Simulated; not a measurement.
HPbBrO: field gradients against cell size

Reference cell: an entry of the Crystallography Open Database (COD) whose atoms were relaxed with PBE, the cell held.

```cif
data_HPbBrO
_symmetry_space_group_name_H-M 'Pnma'
_symmetry_Int_Tables_number 62
_cell_length_a 7.3905
_cell_length_b 4.0880
_cell_length_c 10.0209
_cell_angle_alpha 90.000
_cell_angle_beta 90.000
_cell_angle_gamma 90.000
loop_
_atom_site_label
_atom_site_type_symbol
_atom_site_symmetry_multiplicity
_atom_site_Wyckoff_symbol
_atom_site_fract_x
_atom_site_fract_y
_atom_site_fract_z
H H 4 c 0.2940 0.2500 0.3845
Pb Pb 4 c 0.1973 0.2500 0.0861
Br Br 4 c 0.0541 0.7500 0.3212
O O 4 c 0.3763 0.2500 0.4606
```

One atom of each set is listed.

Level of theory: DFT, PBE, plane waves and PAW (field gradients read without the response of the frozen cores, which leaves them typically 4 to 6 % off), scalar-relativistic, 420 eV cutoff, Γ-centred 3×5×2 k-points, Fermi–Dirac smearing 0.02 eV.

The cell is scaled uniformly, and the ions relax again at each size.

| V/V₀ | H V_zz (η) | Pb V_zz (η) | Br V_zz (η) | O V_zz (η) |
| --- | --- | --- | --- | --- |
| 0.97 | 4.15 (0.01) | 11.71 (0.62) | 3.75 (0.45) | 10.38 (0.04) |
| 1.00 | 4.14 (0.01) | 11.79 (0.70) | 3.89 (0.42) | 10.34 (0.05) |
| 1.01 | ? | ? | ? | ? |
| 1.06 | 4.10 (0.01) | 11.57 (0.63) | 4.47 (0.42) | 10.23 (0.04) |

(1) Fill in the row for V/V₀ = 1.01 (V_zz in 10²¹ V/m²).

Spin–orbit coupling is left out, which by the program's warning shifts gradients at and beside heavy atoms such as Pb by some per cent, and by up to a factor of two.

Results:

(1) H: 4.12 (0.01), Pb: 11.79 (0.63), Br: 3.92 (0.40), O: 10.32 (0.04). Worked for O: a power law through the other 3 rows, |V_zz| = 10.33 × (V/V₀)^-0.17, gives 10.32 at V/V₀ = 1.01, against 10.32 from the run (-0.0 %). Logarithmic slopes d ln|V_zz|/d ln V over the series, for the sites that change steadily: H -0.1, Br 2.0, O -0.2. Point charges on a uniformly scaled lattice would give −1; atoms that shift within the cell as it changes, and charge that moves in the bonds, make the difference.

Time and hardware: 4 timed runs behind this (inputs of 16 atoms) needed 1.9 to 2.5 min of wall time each, on one thread of AMD EPYC (Zen 3). Launch command: `dft run input.yaml --threads 1 --pin off --max-ram 3072MiB --backend cpu --events-out ev --progress --plain --runs-dir out`. The hosts were shared with other jobs. The program was a development build.
